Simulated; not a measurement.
The system is InBi.

```
Bi In
1.0
     4.95890    0.00000    0.00000
     0.00000    4.95890    0.00000
     0.00000    0.00000    4.83960
Bi In
2 2
Direct
  0.50000 0.00000 0.60820
  0.00000 0.50000 0.39180
  0.50000 0.50000 0.00000
  0.00000 0.00000 0.00000
```

* Program: an electronic-structure code
* Task: relaxation of cell and atoms
* Functional: r2SCAN
* Dispersion: rVV10
* Potentials or basis: built-in PAW
* Cutoff: 500 eV (not typed: the program's choice for these potentials)
* k mesh: 6 × 6 × 6
* Occupations: fermi-dirac, width 0.05 eV
* Spin: no spin polarisation

At the start: volume 29.75 Å³/atom.

How do energy, volume and symmetry change on relaxing?

It ends after 6 steps and the volume is 30.36 Å³/atom (+2.0 %); space group P4/nmm (No. 129, to 0.05 Å).

Step by step:
```
step  energy change (eV)  largest force (eV/Å)  volume (Å³)
   1              0.0000                0.2364       119.01
   2             -0.0215                0.0234       119.57
   3             -0.0297                0.0339       121.02
   4             -0.0324                0.0084       121.16
   5             -0.0326                0.0020       121.42
   6             -0.0332                0.0020       121.42
```

Final structure:
```
Bi In
1.0
     4.89310    0.00000    0.00000
     0.00000    4.89310    0.00000
     0.00000    0.00000    5.07136
Bi In
2 2
Direct
  0.50000 0.00000 0.63095
  0.00000 0.50000 0.36905
  0.50000 0.50000 0.00000
  0.00000 0.00000 0.00000
```

Caveat: the plane-wave basis is chosen anew once the cell has moved, so the energies of steps on either side of that aren't comparable; the PAW data sets come from PBE, with cores solved anew for the run's functional, which leaves a small shift of forces and pressure.

The run behind this (4 atoms in its input) needed 76 s of wall time on 2 threads of Arm Neoverse V2, with a peak memory of 0.88 GiB. Command: `dft run input.yaml --threads 2 --pin off --max-ram 5120MiB --backend cpu --events-out ev --progress --plain --runs-dir out`. The host was shared, so the time is rough. The program was a development build.
